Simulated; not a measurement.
Q: Write an input for a full relaxation of cell and atoms of RuB2 with PBE (scalar-relativistic), a cutoff of 420 eV (density cutoff 4 times that), a Γ-centred 8×4×6 mesh and Gaussian smearing of 0.05 eV, without spin polarisation. Stop at forces under 0.03 eV/Å and stress under 0.3 GPa, or after 60 steps. Forces, stress and eigenvalues are wanted. The structure:
```
B Ru
1.0
     2.8745183423    0.0000000000    0.0000000000
     0.0000000000    4.6604320071    0.0000000000
     0.0000000000    0.0000000000    4.0584386369
B Ru
4 2
Direct
  0.0000000000 0.8090000000 0.3610000000
  0.0000000000 0.1910000000 0.3610000000
  0.5000000000 0.3090000000 0.6390000000
  0.5000000000 0.6910000000 0.6390000000
  0.0000000000 0.0000000000 0.8492000000
  0.5000000000 0.5000000000 0.1508000000
```

A: 
```yaml
crystal:
  lattice:
    - [2.8745183423, 0.0, 0.0]
    - [0.0, 4.6604320071, 0.0]
    - [0.0, 0.0, 4.0584386369]
  atoms:
    - { symbol: B, position: [0.0, 0.809, 0.361] }
    - { symbol: B, position: [0.0, 0.191, 0.361] }
    - { symbol: B, position: [0.5, 0.309, 0.639] }
    - { symbol: B, position: [0.5, 0.691, 0.639] }
    - { symbol: Ru, position: [0.0, 0.0, 0.8492] }
    - { symbol: Ru, position: [0.5, 0.5, 0.1508] }
basis:
  ecutwfc: 420
  ecutrho_ratio: 4
kpoints:
  mp_grid: { grid: [8, 4, 6] }
hamiltonian:
  xc: pbe
scf:
  occupations: { method: gaussian, width: 0.05 }
output:
  forces: true
  stress: true
  eigenvalues: true
relax:
  f_tol: 0.03
  max_steps: 60
  cell: { stress_tol: 0.3 }
```

Launched as:
```sh
dft run input.yaml --threads 4 --pin off --max-ram 7168MiB --backend cpu --events-out ev --progress --plain --runs-dir out
```

Run as written, it has 44 valence electrons, 1059 plane waves at Γ (in the final cell), 8 symmetry operations and 60 irreducible k-points; it took 37 SCF iterations in all. Cost: 6.9 s on 4 threads of Arm Neoverse V2, on a shared host, peak memory 0.4 GiB.

The chain of runs began from a cell as deposited in COD, expanded in volume.
